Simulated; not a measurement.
This input for EuMg₂Sb₂ was spoiled on purpose:

```yaml
crystal:
  lattices:
    - [4.736224985295, 2.886753906672e-11, 0.0]
    - [-2.368112492673, 4.10169115529, 0.0]
    - [0.0, 0.0, 7.7655390895]
  atoms:
    - { symbol: Eu, position: [0.0, 0.0, 0.0], spin: 7.0 }
    - { symbol: Mg, position: [0.3333333333333, 0.6666666666667, 0.629490844] }
    - { symbol: Mg, position: [0.6666666666667, 0.3333333333333, 0.370509156] }
    - { symbol: Sb, position: [0.6666666666667, 0.3333333333333, 0.7473503292] }
    - { symbol: Sb, position: [0.3333333333333, 0.6666666666667, 0.2526496708] }
basis:
  ecutwfc: 420
  ecutrho_ratio: 4
kpoints:
  mp_grid: { grid: [6, 6, 4] }
hamiltonian:
  xc: pbe
  hubbard: { sites: [{ species: Eu, l: f, u_eff: 6.0 }] }
scf:
  occupations: { method: gaussian, width: 0.05 }
  max_iter: 100
output:
  forces: true
  stress: true
magnetization:
  spin_polarized: true
```

Launched as:
```sh
dft run input.yaml --threads 4 --pin off --max-ram 7168MiB --backend cpu --events-out ev --progress --plain --runs-dir out
```

Question: What is wrong with it?

Answer: A misspelt key. Against the sound input: crystal.lattice: "lattice" → "lattices" (the cap on iterations is only a precaution).

What the program printed:

```
Error: YAML parse error: error: line 2 column 3: unknown field `lattices`, expected one of checkpoint, saddle_side, structure_sha256, lattice, periodic, space_group, setting, atoms, reduce_to_primitive, conventional_axes, supercell, defects, symmetry, host
```

The input was refused before any iteration. Cost: 0.02 s on 4 threads of Arm Neoverse V2, with other jobs on the host, peak memory 0.019 GiB. The run before the change (PBE+U (U_eff = 6 eV on Eu 4f), 420 eV, 6×6×4 mesh) gave:

| run | P (GPa) | gap on the mesh (eV) | cell moment (μB) | largest force component (eV/Å) |
| --- | --- | --- | --- | --- |
| sound | 0.0 | 0.52 | 7.00 | 0.002 |

The two runs also differ in their start: the sound one had the moments 7.64, 0.00, 0.00, 0.00, 0.00 μB typed, and went on from the state of an earlier run.

The chain of runs began from a cell as deposited in COD, expanded in volume.

Of that run: The run wasn't fully tested for a lower electronic state. No antiparallel order was tried.
